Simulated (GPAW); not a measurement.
Wanted: an ASE script for a GPAW 26.7.0 run.

```yaml
Task: dielectric tensor
Functional: PBE
Potentials_or_basis: GPAW PAW data sets (gpaw-data 1.2.1)
Cutoff: 550 eV
Basis: pw
k_mesh: 6 × 6 × 5
Occupations: fermi-dirac, width 0.001 eV
Spin: no spin polarisation
Response_ecut: 80 eV
Kernel: LR0.3
Maxiter: 150
Response_k_mesh: 6 × 6 × 5
Response_bands: 60
Kernels: "[\"LR0.3\"]"
Coarser_k_mesh: 6 × 6 × 5
```

The structure of PbO (Litharge) lies in POSCAR:

```
PbO
1.0
    3.9900000000      0.0000000000      0.0000000000
    0.0000000000      3.9900000000      0.0000000000
    0.0000000000      0.0000000000      5.0100000000
Pb O
2 2
Direct
    0.5000000000      0.0000000000      0.7600000000
    0.0000000000      0.5000000000      0.2400000000
    0.5000000000      0.5000000000      0.0000000000
    0.0000000000      0.0000000000      0.0000000000
```

These files were run (other wordings do the same):

run.py

```python
import numpy as np
from ase.dft.bandgap import bandgap
from ase.io import read, write
from gpaw import GPAW, PW
from gpaw.response.df import DielectricFunction

atoms = read('POSCAR')

calc = GPAW(mode=PW(550),
            xc='PBE',
            kpts={'size': (6, 6, 5), 'gamma': True},
            occupations={'name': 'fermi-dirac', 'width': 0.001},
            nbands=33,
            convergence={'density': 1e-06},
            maxiter=150,
            txt='gpaw.txt')
atoms.calc = calc
energy = atoms.get_potential_energy()
calc.write('gs.gpw')
write('result.traj', atoms)
print(f'Energy: {energy:.6f} eV')
print('Fermi level:', round(calc.get_fermi_level(), 4), 'eV')
print(f'Gap: {bandgap(calc)[0]:.4f} eV, direct: {bandgap(calc, direct=True)[0]:.4f} eV')

for size in [(6, 6, 5)]:
    name = 'x'.join(str(n) for n in size)
    dense = calc.fixed_density(kpts={'size': size, 'gamma': True},
                               nbands=66, convergence={'bands': 60, 'eigenstates': 1e-7},
                               update_fermi_level=True, txt=f'dense-{name}.txt')
    dense.write(f'{name}.gpw', mode='all')
    df = DielectricFunction(f'{name}.gpw', frequencies=np.array([0.0]), hilbert=False, eta=0.001,
                            ecut=80, nbands=60, intraband=False, txt=f'df-{name}.txt')
    for xc in ['LR0.3']:
        for direction in ['x', 'y', 'z', [0, 1, 1], [1, 0, 1], [1, 1, 0]]:
            e0, e = df.get_macroscopic_dielectric_constant(xc=xc, direction=direction)
            print(f'{name} {xc} {direction}: {e0:.4f} without, {e:.4f} with local fields')
```

Potentials or basis: GPAW PAW data sets (gpaw-data 1.2.1), pw.

Launch:

```sh
$ OMP_NUM_THREADS=1 python run.py
```

Results of the run:

- Band gap on the k mesh: 1.12 eV, indirect (least direct gap 2.13 eV)
- Electronic dielectric tensor (diagonal): 7.32, 7.32, 6.58

Caveat: the long-wavelength limit can be off by a per cent or two; spin-orbit coupling is left out, which as a rule narrows the gap of such compounds by several tenths of an eV; an odd mesh through Γ misses points on the zone boundary, where band edges often lie.

It took 2.9 min on 1 thread of Arm Neoverse V2 (shared host), peak memory 0.45 GiB.
